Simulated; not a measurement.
SrB6 under changes of volume

One of the cells (10.509 Å³/atom); the others are scaled copies at fixed shape and fractional positions:

```
Sr B
1.0
     4.19000    0.00000    0.00000
     0.00000    4.19000    0.00000
     0.00000    0.00000    4.19000
Sr B
1 6
Cartesian
  0.0000 0.0000 0.0000
  2.0950 3.3227 2.0950
  2.0950 0.8673 2.0950
  3.3227 2.0950 2.0950
  0.8673 2.0950 2.0950
  2.0950 2.0950 3.3227
  2.0950 2.0950 0.8673
```

| Property | Result |
| --- | --- |
| Program | unnamed code |
| Functional | PBEsol |
| Potentials or basis | all-electron LAPW, scalar-relativistic |
| Cutoff | 309 eV (chosen from the basis error) |
| Basis error allowed | 0.001 eV/atom |
| k mesh | 6 × 6 × 6 |
| Occupations | fermi-dirac, width 0.05 eV |
| Spin | no spin polarisation |

```tsv
volume (Å³/atom)	energy over the lowest point (meV/atom)	pressure (GPa)	largest force (eV/Å)
9.878	17.66	10.0	1.462
10.088	7.07	6.2	1.282
10.298	1.33	2.6	1.112
10.509	0.00	-0.6	0.952
10.719	2.70	-3.5	0.802
10.929	9.09	-6.2	0.660
11.139	?	?	?
```

What does the run at 11.139 Å³/atom give?

Energy over the lowest point 18.85 meV/atom; pressure -8.7 GPa; largest force 0.527 eV/Å.

Worked out: A Birch-Murnaghan fit of order 3 (a polynomial in V^(-2/3)) to the other rows has its minimum at 10.47 Å³/atom with B0 = V·E''(V) = 156 GPa and B' = 3.6 at fixed shape and positions, which overstates the stiffness. It gives 18.82 meV/atom at 11.139 Å³/atom, against the run's 18.85, and -dE/dV = -8.6 GPa, against -8.7.

Energies are extrapolated to zero smearing.

Caveats: forces of over 1 eV/Å show positions far from the minimum, so gaps and moduli don't describe the material at rest (some runs).

Time and hardware: 7 timed runs behind this (PBEsol single point; inputs of 7 atoms) took 2.3 to 2.5 s of wall time each (median 2.4 s), on 4 threads of Intel Xeon 6975P-C (Granite Rapids). Launch command: `dft run input.yaml --threads 4 --pin off --max-ram 12288MiB --backend cpu --events-out ev --progress --plain --runs-dir out`. The hosts were shared, so the times are rough. The program was a development build.
